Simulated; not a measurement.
# TiAu (Pm-3m): electronic heat capacity and spin susceptibility from the density of states

Level of theory: DFT PBE, scalar-relativistic, plane waves, PAW.

Plane waves to 420 eV, a k mesh through Γ of 14×14×14 on the computed 2-atom cell and Gaussian smearing (0.10 eV); no spin polarisation.

Relaxed cell: Pm-3m, a = 3.264 Å, b = 3.264 Å, c = 3.264 Å, α = 90.00°, β = 90.00°, γ = 90.00°, 2 atoms in the primitive cell. Whether it is the stable form of this composition wasn't checked.

The density of states at the Fermi level is 4.172 states/eV in the cell of 2 atoms (1 formula unit; both spins, tetrahedra on a 21×21×21 mesh).

What Sommerfeld coefficient and Pauli susceptibility does this give?

Per formula unit N(E_F) = 4.172 states/eV. γ = (π²/3) k_B² N(E_F) N_A = 2.357 mJ/(mol K²) per state/eV, so γ = 9.8 mJ/(mol K²), a mole of formula units. χ_P = μ_B² N(E_F) N_A = 3.23×10⁻⁵ emu/mol per state/eV gives 13.5×10⁻⁵ emu/mol. This is the bare band result: a measured γ of the same phase is as a rule larger by a factor 1 + λ from phonons and spin fluctuations, the spin part of χ is larger by the Stoner factor, and a measured χ also holds orbital and core terms. N(E_F) at one energy is sensitive to the mesh where the density of states has sharp peaks.

Spin-orbit coupling is left out, which matters for the bands of heavy elements. Spin polarisation was left out, and a magnetic state may lie lower.

Run time: the PBE single point behind this (2 atoms in its input) took 27 s on one thread (processor not recorded). The program was a development build.
